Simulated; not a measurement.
Runs of the program on AgI. It takes space group Fm-3m (No. 225, cubic). The conventional cell has a = 6.169 Å, b = 6.169 Å, c = 6.169 Å, α = 90.00°, β = 90.00°, γ = 90.00°. I (site symmetry m-3m) is surrounded by 6 Ag at 3.08 Å. Ag (site symmetry m-3m) is surrounded by 6 I at 3.08 Å. Measurements of this composition are mostly on another form, of space group No. 229.

```csv
task,level,potentials or basis,spin,cell,k mesh,cutoff (eV),smearing,mesh quality,gap on the mesh (eV),pressure (GPa)
single point,PBE,built-in PAW,off,as given,8 × 8 × 8,420,fermi-dirac 0.05 eV,not flagged,0.74,-0.2
electrostatic potential,LC-wPBE,built-in PAW polarizable,off,cell strained at random at fixed volume,5 × 5 × 5,420,methfessel-paxton 0.1 eV,not flagged,6.88,-1.1
single point,PBE,built-in PAW,off,"atoms moved at random, drawn with an rms of 0.05 Å",8 × 8 × 8,420,fermi-dirac 0.05 eV,not flagged,0.74,-0.1
single point,exchange-only PBE,SPMS NC,off,volume scaled by 0.88,8 × 8 × 8,599,gaussian 0.05 eV,not flagged,(a),17.0
```

Question: Fill in the values left out.

Answer: (a) 0.34.

Caveats: spin-orbit coupling is left out, which moves the levels of the heavy elements; odd divisions of the mesh miss points on the zone boundary, where band edges often lie, so the gap on the mesh can be too wide (some runs); the PAW data sets come from PBE, with cores solved anew for the run's functional, which leaves a small shift of forces and pressure (some runs); the thresholds are loose for stress (some runs); the potentials were made for another functional, which shifts forces and pressure (some runs).

A k mesh can miss the band edges, and the runs leave out spin-orbit coupling on Ag, I.

The runs don't all hold the same shells in valence.

Run times: 4 timed runs behind this (inputs of 2 atoms) took 1.1 to 89 s of wall time each, on one thread of Intel Xeon 6975P-C (Granite Rapids) or Intel Xeon at 2.3 GHz. Launch command of the longest: `dft run input.yaml --threads 1 --pin off --max-ram 2560MiB --backend cpu --events-out ev --progress --plain --runs-dir out`. The hosts were shared, so the times are rough. The program was a development build.
